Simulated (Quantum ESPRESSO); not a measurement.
# TaC (Fm-3m) in Quantum ESPRESSO: further runs

One crystal, TaC, is run at these levels: LDA, PBEsol, PBE, RPBE, AM05; tasks: band structure.

Program: Quantum ESPRESSO 7.5. These are calculated values, not measurements. Logs are shortened: lines on timing, memory, paths and dates and some standing lists are left out, and cuts for length are marked.

### Step 1. Starting point

The structure is cubic, space group Fm-3m (No. 225). The conventional cell has a = 4.446 Å, b = 4.446 Å, c = 4.446 Å, α = 90.00°, β = 90.00°, γ = 90.00°. Ta (site symmetry m-3m) has 6 C at 2.22 Å as nearest neighbours. C (site symmetry m-3m) is surrounded by 6 Ta at 2.22 Å.

### Step 2. Band structure, LDA

Contents of pw.in:

```
&CONTROL
  calculation = 'scf'
  prefix = 'pwscf'
  outdir = './tmp'
  pseudo_dir = './pseudo'
  tprnfor = .true.
  tstress = .true.
  disk_io = 'low'
/
&SYSTEM
  ibrav = 0
  nat = 2
  ntyp = 2
  ecutwfc = 88
  nbnd = 23
  input_dft = 'pz'
  occupations = 'smearing'
  smearing = 'fd'
  degauss = 0.00367493
/
&ELECTRONS
  conv_thr = 4d-10
  electron_maxstep = 120
  mixing_beta = 0.5
/
ATOMIC_SPECIES
Ta   180.9479 Ta_ONCV_PBE-1.2.upf
C     12.0110 C_ONCV_PBE-1.2.upf
CELL_PARAMETERS angstrom
   0.0000000000    2.2230000000    2.2230000000
   2.2230000000    0.0000000000    2.2230000000
   2.2230000000    2.2230000000    0.0000000000
ATOMIC_POSITIONS angstrom
Ta     0.0000000000    0.0000000000    0.0000000000
C      2.2230000000    2.2230000000    2.2230000000
K_POINTS automatic
10 10 10 0 0 0
```

Contents of bands.in:

```
&CONTROL
  calculation = 'bands'
  prefix = 'pwscf'
  outdir = './tmp'
  pseudo_dir = './pseudo'
  disk_io = 'low'
  verbosity = 'high'
/
&SYSTEM
  ibrav = 0
  nat = 2
  ntyp = 2
  ecutwfc = 88
  nbnd = 23
  input_dft = 'pz'
  occupations = 'smearing'
  smearing = 'fd'
  degauss = 0.00367493
/
&ELECTRONS
  conv_thr = 1d-08
  electron_maxstep = 120
  mixing_beta = 0.5
  diago_full_acc = .true.
  startingwfc = 'random'
/
ATOMIC_SPECIES
Ta   180.9479 Ta_ONCV_PBE-1.2.upf
C     12.0110 C_ONCV_PBE-1.2.upf
CELL_PARAMETERS angstrom
   0.0000000000    2.2230000000    2.2230000000
   2.2230000000    0.0000000000    2.2230000000
   2.2230000000    2.2230000000    0.0000000000
ATOMIC_POSITIONS angstrom
Ta     0.0000000000    0.0000000000    0.0000000000
C      2.2230000000    2.2230000000    2.2230000000
K_POINTS crystal
60
 0.0000000000  0.0000000000  0.0000000000 1
 0.0625000000  0.0000000000  0.0625000000 1
 0.1250000000  0.0000000000  0.1250000000 1
 0.1875000000  0.0000000000  0.1875000000 1
 0.2500000000  0.0000000000  0.2500000000 1
 0.3125000000  0.0000000000  0.3125000000 1
 0.3750000000  0.0000000000  0.3750000000 1
 0.4375000000  0.0000000000  0.4375000000 1
 0.5000000000  0.0000000000  0.5000000000 1
 0.5000000000  0.0625000000  0.5625000000 1
 0.5000000000  0.1250000000  0.6250000000 1
 0.5000000000  0.1875000000  0.6875000000 1
 0.5000000000  0.2500000000  0.7500000000 1
 0.4375000000  0.3125000000  0.7500000000 1
 0.3750000000  0.3750000000  0.7500000000 1
 0.3375000000  0.3375000000  0.6750000000 1
 0.3000000000  0.3000000000  0.6000000000 1
 0.2625000000  0.2625000000  0.5250000000 1
 0.2250000000  0.2250000000  0.4500000000 1
 0.1875000000  0.1875000000  0.3750000000 1
 0.1500000000  0.1500000000  0.3000000000 1
 0.1125000000  0.1125000000  0.2250000000 1
 0.0750000000  0.0750000000  0.1500000000 1
 0.0375000000  0.0375000000  0.0750000000 1
 0.0000000000  0.0000000000  0.0000000000 1
 0.0625000000  0.0625000000  0.0625000000 1
 0.1250000000  0.1250000000  0.1250000000 1
 0.1875000000  0.1875000000  0.1875000000 1
 0.2500000000  0.2500000000  0.2500000000 1
 0.3125000000  0.3125000000  0.3125000000 1
 0.3750000000  0.3750000000  0.3750000000 1
 0.4375000000  0.4375000000  0.4375000000 1
 0.5000000000  0.5000000000  0.5000000000 1
 0.5250000000  0.4500000000  0.5250000000 1
 0.5500000000  0.4000000000  0.5500000000 1
 0.5750000000  0.3500000000  0.5750000000 1
 0.6000000000  0.3000000000  0.6000000000 1
 0.6250000000  0.2500000000  0.6250000000 1
 0.5833333333  0.2500000000  0.6666666667 1
 0.5416666667  0.2500000000  0.7083333333 1
 0.5000000000  0.2500000000  0.7500000000 1
 0.5000000000  0.2857142857  0.7142857143 1
 0.5000000000  0.3214285714  0.6785714286 1
 0.5000000000  0.3571428571  0.6428571429 1
 0.5000000000  0.3928571429  0.6071428571 1
 0.5000000000  0.4285714286  0.5714285714 1
 0.5000000000  0.4642857143  0.5357142857 1
 0.5000000000  0.5000000000  0.5000000000 1
 0.4821428571  0.4821428571  0.5357142857 1
 0.4642857143  0.4642857143  0.5714285714 1
 0.4464285714  0.4464285714  0.6071428571 1
 0.4285714286  0.4285714286  0.6428571429 1
 0.4107142857  0.4107142857  0.6785714286 1
 0.3928571429  0.3928571429  0.7142857143 1
 0.3750000000  0.3750000000  0.7500000000 1
 0.6250000000  0.2500000000  0.6250000000 1
 0.5937500000  0.1875000000  0.5937500000 1
 0.5625000000  0.1250000000  0.5625000000 1
 0.5312500000  0.0625000000  0.5312500000 1
 0.5000000000  0.0000000000  0.5000000000 1
```

Potentials or basis: SG15 PBE 1.2.

Run with:

```bash
> OMP_NUM_THREADS=1 pw.x -in pw.in > pw.out
> OMP_NUM_THREADS=1 pw.x -in bands.in > bands.out
```

pw.out:

```text
This program is part of the open-source Quantum ESPRESSO suite
     for quantum simulation of materials; please cite
         "P. Giannozzi et al., J. Phys.:Condens. Matter 21 395502 (2009);
         "P. Giannozzi et al., J. Phys.:Condens. Matter 29 465901 (2017);
         "P. Giannozzi et al., J. Chem. Phys. 152 154105 (2020);
     in publications or presentations arising from this work. More details at

     IMPORTANT: XC functional enforced from input :
     Exchange-correlation= PZ
                           (   1   1   0   0   0   0   0)
     Any further DFT definition will be discarded
     Please, verify this is what you really want

     Message from routine setup:
     using ibrav=0 with symmetry is DISCOURAGED, use correct ibrav instead

     G-vector sticks info
     --------------------
     sticks:   dense  smooth     PW     G-vecs:    dense   smooth      PW
     Sum         847     847    253                16529    16529    2733

     Using Slab Decomposition

     bravais-lattice index     =            0
     lattice parameter (alat)  =       5.9409  a.u.
     unit-cell volume          =     148.2672 (a.u.)^3
     number of atoms/cell      =            2
     number of atomic types    =            2
     number of electrons       =        31.00
     number of Kohn-Sham states=           23
     kinetic-energy cutoff     =      88.0000  Ry
     charge density cutoff     =     352.0000  Ry
     scf convergence threshold =      4.0E-10
     mixing beta               =       0.5000
     number of iterations used =            8  plain     mixing
     Exchange-correlation= PZ
                           (   1   1   0   0   0   0   0)

     celldm(1)=   5.940915  celldm(2)=   0.000000  celldm(3)=   0.000000
     celldm(4)=   0.000000  celldm(5)=   0.000000  celldm(6)=   0.000000

     crystal axes: (cart. coord. in units of alat)
               a(1) = (   0.000000   0.707107   0.707107 )
               a(2) = (   0.707107   0.000000   0.707107 )
               a(3) = (   0.707107   0.707107   0.000000 )

     reciprocal axes: (cart. coord. in units 2 pi/alat)
               b(1) = ( -0.707107  0.707107  0.707107 )
               b(2) = (  0.707107 -0.707107  0.707107 )
               b(3) = (  0.707107  0.707107 -0.707107 )

     PseudoPot. # 1 for Ta read from file:
     Ta_ONCV_PBE-1.2.upf
     Pseudo is Norm-conserving, Zval = 27.0
     Generated using ONCVPSP code by D. R. Hamann
     Using radial grid of  602 points,  8 beta functions with:
                l(1) =   0
                l(2) =   0
                l(3) =   1
                l(4) =   1
                l(5) =   2
                l(6) =   2
                l(7) =   3
                l(8) =   3

     PseudoPot. # 2 for C  read from file:
     C_ONCV_PBE-1.2.upf
     Pseudo is Norm-conserving, Zval =  4.0
     Generated using ONCVPSP code by D. R. Hamann
     Using radial grid of  602 points,  4 beta functions with:
                l(1) =   0
                l(2) =   0
                l(3) =   1
                l(4) =   1

     atomic species   valence    mass     pseudopotential
     Ta               27.00   180.94790     Ta( 1.00)
     C                 4.00    12.01100     C ( 1.00)

     48 Sym. Ops., with inversion, found

   Cartesian axes

     site n.     atom                  positions (alat units)
         1        Ta     tau(   1) = (   0.0000000   0.0000000   0.0000000  )
         2        C      tau(   2) = (   0.7071068   0.7071068   0.7071068  )

     number of k points=    47  Fermi-Dirac smearing, width (Ry)=  0.0037
                       cart. coord. in units 2pi/alat
        k(    1) = (   0.0000000   0.0000000   0.0000000), wk =   0.0020000
        k(    2) = (   0.0707107   0.0707107  -0.0707107), wk =   0.0160000
        k(    3) = (   0.1414214   0.1414214  -0.1414214), wk =   0.0160000
        k(    4) = (   0.2121320   0.2121320  -0.2121320), wk =   0.0160000
        k(    5) = (   0.2828427   0.2828427  -0.2828427), wk =   0.0160000
        k(    6) = (  -0.3535534  -0.3535534   0.3535534), wk =   0.0080000
[... 39 lines left out ...]
        k(   46) = (  -0.0707107  -0.3535534   0.6363961), wk =   0.0480000
        k(   47) = (  -0.7071068   0.2828427   0.0000000), wk =   0.0240000

     Dense  grid:    16529 G-vectors     FFT dimensions: (  36,  36,  36)

     Initial potential from superposition of free atoms

     starting charge      30.9037, renormalised to      31.0000
     Starting wfcs are random

     Self-consistent Calculation

     iteration #  1     ecut=    88.00 Ry     beta= 0.50
     Davidson diagonalization with overlap
     ethr =  1.00E-02,  avg # of iterations =  9.3

     total energy              =    -507.30048126 Ry
     estimated scf accuracy    <       0.61444059 Ry

     iteration #  2     ecut=    88.00 Ry     beta= 0.50
     Davidson diagonalization with overlap
     ethr =  1.98E-03,  avg # of iterations =  2.0

     total energy              =    -507.49990803 Ry
     estimated scf accuracy    <       0.25032356 Ry

     iteration #  3     ecut=    88.00 Ry     beta= 0.50
     Davidson diagonalization with overlap
     ethr =  8.07E-04,  avg # of iterations =  1.6
[... 36 lines left out ...]
     total energy              =    -507.54513170 Ry
     estimated scf accuracy    <       0.00000002 Ry

     iteration #  9     ecut=    88.00 Ry     beta= 0.50
     Davidson diagonalization with overlap
     ethr =  6.76E-11,  avg # of iterations =  1.9

     total energy              =    -507.54513170 Ry
     estimated scf accuracy    <          7.2E-10 Ry

     iteration # 10     ecut=    88.00 Ry     beta= 0.50
     Davidson diagonalization with overlap
     ethr =  2.32E-12,  avg # of iterations =  2.0

     End of self-consistent calculation

          k = 0.0000 0.0000 0.0000 (  2085 PWs)   bands (ev):

   -39.6930  -5.8223  -5.8223  -5.8223   8.9886   9.0150   9.0150   9.0150
     9.0629   9.0629   9.0629  14.1030  27.5299  27.5299  27.5299  28.5458
    28.5458  28.5458  29.5888  29.5888  35.5359  38.7922  53.2357

          k = 0.0707 0.0707-0.0707 (  2073 PWs)   bands (ev):

   -39.6884  -5.8992  -5.8299  -5.8299   8.9912   9.0136   9.0185   9.0185
     9.0591   9.0591   9.0631  14.3911  26.3851  26.8517  26.8517  28.1100
    28.1100  29.1159  31.2682  31.2682  36.0712  39.4942  50.2171

          k = 0.1414 0.1414-0.1414 (  2073 PWs)   bands (ev):

   -39.6762  -6.0959  -5.8500  -5.8500   8.9970   9.0112   9.0273   9.0273
     9.0496   9.0496   9.0636  15.1989  24.6101  25.4327  25.4327  28.8061
    28.8061  29.6633  33.6137  33.6137  37.1803  41.1372  47.0758

          k = 0.2121 0.2121-0.2121 (  2066 PWs)   bands (ev):
[... 149 lines left out ...]
          k =-0.0707-0.6364 0.6364 (  2074 PWs)   bands (ev):

   -39.6297  -6.4657  -6.1117  -6.0700   9.0221   9.0264   9.0280   9.0317
     9.0420   9.0470   9.0475  16.4235  24.0232  24.2568  26.6163  27.2784
    32.3395  33.0200  33.0838  36.2316  37.3260  41.0042  45.8007

          k = 0.0000-0.5657 0.5657 (  2075 PWs)   bands (ev):

   -39.6287  -6.4215  -6.2044  -6.0446   9.0225   9.0231   9.0268   9.0348
     9.0388   9.0466   9.0500  16.7994  23.4952  24.1844  25.6201  27.7757
    32.4432  33.0519  34.3030  35.5749  38.6416  40.9597  44.2772

          k =-0.7071 0.0000 0.0000 (  2068 PWs)   bands (ev):

   -39.6282  -6.4966  -6.0874  -6.0874   9.0208   9.0275   9.0292   9.0292
     9.0466   9.0466   9.0467  16.2428  24.2991  24.4106  27.2638  27.2638
    31.6009  33.0847  33.0847  35.6775  37.1864  40.9307  46.9067

          k = 0.2828 0.1414 0.0000 (  2059 PWs)   bands (ev):

   -39.6666  -6.1607  -5.9453  -5.8741   9.0034   9.0150   9.0282   9.0342
     9.0405   9.0498   9.0567  15.7574  23.4214  25.1655  25.3548  27.8742
    30.4924  31.2101  32.1909  35.2712  38.6364  42.3648  44.2206

          k = 0.3536 0.2121-0.0707 (  2057 PWs)   bands (ev):

   -39.6535  -6.3223  -6.0035  -5.8994   9.0076   9.0166   9.0293   9.0368
     9.0383   9.0466   9.0565  16.6981  22.3925  24.2830  24.6664  28.6527
    31.2794  31.9586  33.6835  36.7827  38.9986  42.1598  43.1304

          k =-0.2828-0.4243 0.5657 (  2068 PWs)   bands (ev):

   -39.6428  -6.4562  -6.0331  -5.9302   9.0061   9.0209   9.0247   9.0282
     9.0472   9.0518   9.0567  17.6442  21.4497  23.8178  24.1535  29.6731
    31.7360  32.3393  35.5484  36.7977  39.2409  41.5808  42.5920

          k =-0.2121-0.3536 0.4950 (  2060 PWs)   bands (ev):
[... 41 lines left out ...]
          k =-0.0707-0.4950 0.6364 (  2082 PWs)   bands (ev):

   -39.6297  -6.4080  -6.1875  -6.0599   9.0225   9.0247   9.0264   9.0342
     9.0370   9.0471   9.0494  16.9240  23.4234  24.0775  24.9696  28.5453
    32.1498  33.0229  33.9738  36.0144  39.1527  41.1008  44.0003

          k =-0.0000-0.4243 0.5657 (  2085 PWs)   bands (ev):

   -39.6303  -6.3239  -6.2999  -6.0251   9.0192   9.0252   9.0263   9.0329
     9.0373   9.0462   9.0524  17.3275  22.6653  24.0055  24.5295  29.4408
    31.3409  33.0007  34.7933  36.0434  40.6884  41.4609  42.2040

          k =-0.7071 0.1414 0.0000 (  2072 PWs)   bands (ev):

   -39.6282  -6.4585  -6.1275  -6.0913   9.0219   9.0275   9.0288   9.0288
     9.0444   9.0464   9.0466  16.5250  24.1139  24.2854  25.7116  27.9926
    32.7211  32.7727  33.0890  35.8049  37.9990  40.9925  45.4541

          k =-0.1414-0.4243 0.7071 (  2065 PWs)   bands (ev):

   -39.6322  -6.3763  -6.2015  -6.0361   9.0202   9.0240   9.0297   9.0309
     9.0364   9.0453   9.0525  17.2522  22.7373  23.9856  24.4494  29.5447
    31.4510  33.0574  33.9041  36.7009  40.1303  41.2915  42.7984

          k =-0.0707-0.3536 0.6364 (  2078 PWs)   bands (ev):

   -39.6297  -6.3419  -6.2584  -6.0600   9.0220   9.0244   9.0263   9.0348
     9.0349   9.0471   9.0500  17.3114  22.8890  23.9663  24.3218  30.3990
    30.5312  33.0208  34.5918  35.7272  41.3416  41.5028  42.6393

          k =-0.7071 0.2828 0.0000 (  2082 PWs)   bands (ev):

   -39.6281  -6.3577  -6.2313  -6.0975   9.0245   9.0272   9.0275   9.0282
     9.0410   9.0462   9.0463  17.0785  23.9024  23.9492  24.0475  29.6418
    31.4670  33.0961  33.7342  35.5701  40.6977  41.7107  43.3567

     the Fermi energy is    28.8485 ev

!    total energy              =    -507.54513170 Ry
     estimated scf accuracy    <          9.3E-11 Ry
     smearing contrib. (-TS)   =      -0.00017202 Ry
     internal energy E=F+TS    =    -507.54495968 Ry

     The total energy is F=E-TS. E is the sum of the following terms:
     one-electron contribution =    -131.94049115 Ry
     hartree contribution      =     102.44902203 Ry
     xc contribution           =     -43.48729137 Ry
     ewald contribution        =    -434.56619919 Ry

     convergence has been achieved in  10 iterations

     Forces acting on atoms (cartesian axes, Ry/au):

     atom    1 type  1   force =     0.00000000   -0.00000000   -0.00000000
     atom    2 type  2   force =     0.00000000    0.00000000    0.00000000

     Total force =     0.000000     Total SCF correction =     0.000000

     Computing stress (Cartesian axis) and pressure

          total   stress  (Ry/bohr**3)                   (kbar)     P=     -122.83
  -0.00083499   0.00000000   0.00000000         -122.83        0.00        0.00
   0.00000000  -0.00083499  -0.00000000            0.00     -122.83       -0.00
  -0.00000000  -0.00000000  -0.00083499           -0.00       -0.00     -122.83

=------------------------------------------------------------------------------=
   JOB DONE.
=------------------------------------------------------------------------------=
```

Wall time 49 s (1 thread of AMD EPYC 7B13 (Zen 3), shared host); peak memory 0.09 GiB.

What came out:

```yaml
Free_energy: -6905.5033 eV
Pressure: -12.3 GPa
Band_gap_on_the_k_mesh: none (metal or under the smearing width)
```

Levels at the corners of the path, in eV from the Fermi level:
```
point  band 11  band 12  band 13  band 14  band 15  band 16  band 17  band 18  band 19  band 20
    Γ   -19.79   -14.75    -1.32    -1.32    -1.32    -0.30    -0.30    -0.30     0.74     0.74
    X   -19.80   -12.61    -4.55    -4.44    -1.58    -1.58     2.75     4.24     4.24     6.83
    W   -19.80   -11.66    -5.23    -4.88    -4.88     1.73     1.73     4.25     5.01     6.65
    K   -19.80   -11.78    -5.84    -4.75    -3.72    -0.55     3.26     4.14     6.49     6.51
    Γ   -19.79   -14.75    -1.32    -1.32    -1.32    -0.30    -0.30    -0.30     0.74     0.74
    L   -19.78   -10.11    -8.73    -5.42    -5.42     2.83     2.83     3.81     5.48    10.28
    U   -19.80   -11.78    -5.84    -4.75    -3.72    -0.55     3.26     4.14     6.49     6.51
    W   -19.80   -11.66    -5.23    -4.88    -4.88     1.73     1.73     4.25     5.01     6.65
    L   -19.78   -10.11    -8.73    -5.42    -5.42     2.83     2.83     3.81     5.48    10.28
    K   -19.80   -11.78    -5.84    -4.75    -3.72    -0.55     3.26     4.14     6.49     6.51
    U   -19.80   -11.78    -5.84    -4.75    -3.72    -0.55     3.26     4.14     6.49     6.51
    X   -19.80   -12.61    -4.55    -4.44    -1.58    -1.58     2.75     4.24     4.24     6.83
```

Caveat: the potentials were made for another functional, which shifts forces and pressure; spin-orbit coupling is left out, which moves the levels of the heavy elements.

### Step 3. Band structure, PBEsol

Edit pw.in of step 2 so:

```diff
@@ -15,3 +15,3 @@
   nbnd = 23
-  input_dft = 'pz'
+  input_dft = 'pbesol'
   occupations = 'smearing'
```

Edit bands.in of step 2 so:

```diff
@@ -14,3 +14,3 @@
   nbnd = 23
-  input_dft = 'pz'
+  input_dft = 'pbesol'
   occupations = 'smearing'
```

Potentials or basis: SG15 PBE 1.2.

Run with:

```bash
> OMP_NUM_THREADS=1 pw.x -in pw.in > pw.out
> OMP_NUM_THREADS=1 pw.x -in bands.in > bands.out
```

It took 47 s on 1 thread of AMD EPYC 7B13 (Zen 3), shared host; peak memory 0.09 GiB.

It converged, with:

```
Free energy            : -6908.1019 eV
Pressure               : -2.4 GPa
Band gap on the k mesh : none (metal or under the smearing width)
```

Levels at the corners of the path, in eV from the Fermi level:
```
point  band 12  band 13  band 14  band 15  band 16  band 17  band 18  band 19
    Γ   -14.80    -1.30    -1.30    -1.30    -0.40    -0.40    -0.40     0.74
    X   -12.67    -4.57    -4.56    -1.69    -1.69     2.74     4.23     4.23
    W   -11.74    -5.26    -4.97    -4.97     1.69     1.69     4.25     5.06
    K   -11.86    -5.89    -4.86    -3.78    -0.57     3.26     4.11     6.45
    Γ   -14.80    -1.30    -1.30    -1.30    -0.40    -0.40    -0.40     0.74
    L   -10.24    -8.77    -5.46    -5.46     2.83     2.83     3.80     5.37
    U   -11.86    -5.89    -4.86    -3.78    -0.57     3.26     4.11     6.45
    W   -11.74    -5.26    -4.97    -4.97     1.69     1.69     4.25     5.06
    L   -10.24    -8.77    -5.46    -5.46     2.83     2.83     3.80     5.37
    K   -11.86    -5.89    -4.86    -3.78    -0.57     3.26     4.11     6.45
    U   -11.86    -5.89    -4.86    -3.78    -0.57     3.26     4.11     6.45
    X   -12.67    -4.57    -4.56    -1.69    -1.69     2.74     4.23     4.23
```

Caveat: the potentials were made for another functional, which shifts forces and pressure; spin-orbit coupling is left out, which moves the levels of the heavy elements.

(Continued in part 2 of 2.)
